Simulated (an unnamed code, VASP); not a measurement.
Li2S: VASP beside the unnamed code

```xyz
3
Lattice="0.0000 2.7847 2.7847 2.7847 0.0000 2.7847 2.7847 2.7847 0.0000" Properties=species:S:1:pos:R:3 pbc="T T T"
Li    4.1770    4.1770    4.1770
Li    1.3923    1.3923    1.3923
S     0.0000    0.0000    0.0000
```

The cell comes from a database or a generator and needn't be the stable form of this composition.

Alike in both runs: functional PBE; dispersion D3(BJ); k mesh 8 × 8 × 8; occupations gaussian, width 0.02 eV; no spin polarisation.

The unnamed code relaxed the structure, and its values are those at the end. VASP's run is a single point on that final structure, the one shown.

|  | VASP | unnamed code |
| --- | --- | --- |
| version | VASP 6.6.1 | unnamed code |
| potentials or method | VASP PAW PBE potentials, release 64 (Li_sv, S) | scalar-relativistic, plane waves, PAW |
| plane-wave cutoff (eV) | 520 | 420 |
| valence electrons in the cell | 12 | 12 |

VASP gave:

- gap on the k mesh at the Fermi level (eV): 3.34
- least direct gap on the mesh (eV): 4.64

Question: Estimate the unnamed code's values.

Answer: gap on the k mesh at the Fermi level (eV): 3.34; least direct gap on the mesh (eV): 4.63.

With one functional, cell and mesh, what is left measures potentials, basis and numerics.

 A k mesh can miss the band edges.

Run times:

- unnamed code: 2.9 s of wall time on 4 threads of an Intel Xeon at 2.7 GHz, started by `dft run input.yaml --threads 4 --pin off --max-ram 6144MiB --backend cpu --events-out ev --progress --plain --runs-dir out`.

Each time is that of a single run on a host shared with other jobs, which can slow it. The unnamed code's time covers its whole relaxation, of 5 steps. The unnamed code was a development build.
